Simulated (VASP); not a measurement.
**DyBi: equation of state with PBE**

Crystal: DyBi.

```
CELL_PARAMETERS angstrom
0.00000 3.15471 3.15471
3.15471 0.00000 3.15471
3.15471 3.15471 0.00000
ATOMIC_POSITIONS crystal
Bi 0.00000 0.00000 0.00000
Dy 0.50000 0.50000 0.50000
```

The cell is a database's computed one.

- Program: VASP 6.6.1
- Task: equation of state
- Functional: PBE
- Potentials or basis: VASP PAW PBE potentials, release 64 (Bi_d, Dy)
- Cutoff: 520 eV
- k mesh: 7 × 7 × 7
- Occupations: fermi-dirac, width 0.05 eV
- Spin: collinear spin, ferromagnetic start
- Starting moments: [0.0, 5.0] μB
- Further INCAR settings: ALGO = Normal; EDIFF = 1e-07; NBANDS = 28

The equilibrium volume is 33.03 Å³/atom, the bulk modulus is 43 GPa and the pressure derivative of the bulk modulus is 4.3.

Energy against volume, from the lowest point:
| volume (Å³/atom) | energy (meV/atom) |
| --- | --- |
| 29.512 | 61.16 |
| 30.140 | 39.73 |
| 30.768 | 23.38 |
| 31.396 | 11.68 |
| 32.024 | 4.14 |
| 32.652 | 0.37 |
| 33.280 | 0.00 |

All runs of the series together: 20 min on 1 thread of Intel(R) Xeon(R) Platinum 8488C (Sapphire Rapids), with other jobs on the host.

Caveat: the magnetic or orbital state may not be the lowest; without U or exact exchange the f levels are misplaced, which can close gaps and shift moments and volumes. The state reached can hang on the start; a lower one may exist.
